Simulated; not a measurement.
**Response of SnS₂ to small distortions**

```
CELL_PARAMETERS angstrom
3.59830 0.00000 0.00000
-1.79915 3.11622 0.00000
0.00000 0.00000 5.49400
ATOMIC_POSITIONS crystal
Sn 0.00000 0.00000 0.00000
S 0.66667 0.33333 0.26390
S 0.33333 0.66667 0.73610
```

Atom numbers follow the list: Sn1, S2, S3.

The cell is a measured one (Crystallography Open Database entry 7038081); the temperature and pressure of the measurement aren't taken into account, and nothing was relaxed.

No spin–orbit coupling, which matters for the heavy atoms here.

Computed with DFT, LDA, all-electron LAPW, scalar-relativistic.

The runs use a Γ-centred 8×8×5 k mesh, Fermi–Dirac smearing of 0.01 eV, basis error target 1 meV/atom, no spin polarisation.

The unchanged cell is at 3.49 GPa.

x, y and z are the Cartesian axes of the cell as listed; fractional coordinates follow a strain, and an engineering shear is twice the off-diagonal strain component.

Question: With this change (equal xy, yz and zx engineering shear strains of -2 %), what becomes of the energy and stress and forces and gap?

Answer: Energy change +5 meV/atom; stress change (xx, yy, zz, yz, xz, xy) 0.42, -0.03, 0.17, 1.12, 1.35, 1.33 GPa, compression positive; change of the force on S2 (0.172, 0.142, 0.023) eV/Å; gap on the k mesh 1.04 → 1.02 eV.

Question: With this change (equal xy, yz and zx engineering shear strains of -1 %), what becomes of the energy and stress and forces and gap?

Answer: Energy change +1 meV/atom; stress change (xx, yy, zz, yz, xz, xy) 0.16, -0.06, 0.04, 0.55, 0.67, 0.66 GPa, compression positive; change of the force on S2 (0.084, 0.070, 0.006) eV/Å; gap on the k mesh 1.04 → 1.03 eV.

With equal xy, yz and zx engineering shear strains of +1 %: energy change +1 meV/atom; stress change (xx, yy, zz, yz, xz, xy) -0.07, 0.16, 0.04, -0.54, -0.65, -0.64 GPa, compression positive; change of the force on S2 (-0.081, -0.067, 0.006) eV/Å; gap on the k mesh 1.04 → 1.02 eV.

Question: With this change (equal xy, yz and zx engineering shear strains of +2 %), what becomes of the energy and stress and forces and gap?

Answer: Energy change +5 meV/atom; stress change (xx, yy, zz, yz, xz, xy) -0.05, 0.42, 0.16, -1.08, -1.30, -1.27 GPa, compression positive; change of the force on S2 (-0.160, -0.132, 0.022) eV/Å; gap on the k mesh 1.04 → 1.00 eV.

Timing: 5 timed runs behind this (inputs of 3 atoms) needed 14 to 73 s of wall time each (median 72 s), on one thread of Arm Neoverse V1 or Intel Xeon 6975P-C (Granite Rapids). Launch command: `dft run input.yaml --threads 1 --pin off --max-ram 4096MiB --backend cpu --events-out ev --progress --plain --runs-dir out`. The hosts were shared, and the program was a development build.
